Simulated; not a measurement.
# What a change of settings does to a run on MnSe

The cell comes from COD entry 1010116, which wasn't checked; take it as a given geometry. It differs from other determinations. The listed cell was then made from it by scaling, straining or moving an atom.

First run: DFT, PBE, PAW with the program's default frozen-core files, scalar-relativistic.

Command: `dft run input.yaml --threads 1 --pin off --max-ram 3072MiB --backend cpu --events-out ev --progress --plain --runs-dir out` The run took about 160 s on 1 thread of a shared machine.

```yaml
crystal:
  lattice:
    - [0.0, 2.72, 2.72]
    - [2.72, 0.0, 2.72]
    - [2.72, 2.72, 0.0]
  atoms:
    - { symbol: Mn, position: [0.02067466, -0.01423719, 0.00692565], spin: 4.0 }
    - { symbol: Se, position: [0.51692446, 0.47984174, 0.5150427] }
magnetization:
  spin_polarized: true
kpoints:
  mp_grid: { grid: [7, 7, 7] }
scf:
  occupations: { method: fermi_dirac, width: 0.05 }
hamiltonian:
  xc: pbe
  pseudopotentials: { kind: paw }
output:
  forces: true
  stress: true
  efg: { contact_densities: true }
relax:
  f_tol: 0.01
  max_steps: 80
  cell: {}
```

Result: converged; relaxed volume 19.555 Å³/atom; moment 4.65 μB; 35 SCF iterations in all.

The input is then changed:

```diff
@@ -12,7 +12,8 @@
   mp_grid: { grid: [7, 7, 7] }
 scf:
-  occupations: { method: fermi_dirac, width: 0.05 }
+  occupations: { method: methfessel_paxton, width: 0.01 }
+  algorithm: direct_min
 hamiltonian:
-  xc: pbe
+  xc: r2scan
   pseudopotentials: { kind: paw }
 output:
```

Q: Predict the outcome of the changed run.

A: It converged; relaxed volume 20.478 Å³/atom; moment 5.00 μB; 43 SCF iterations in all.
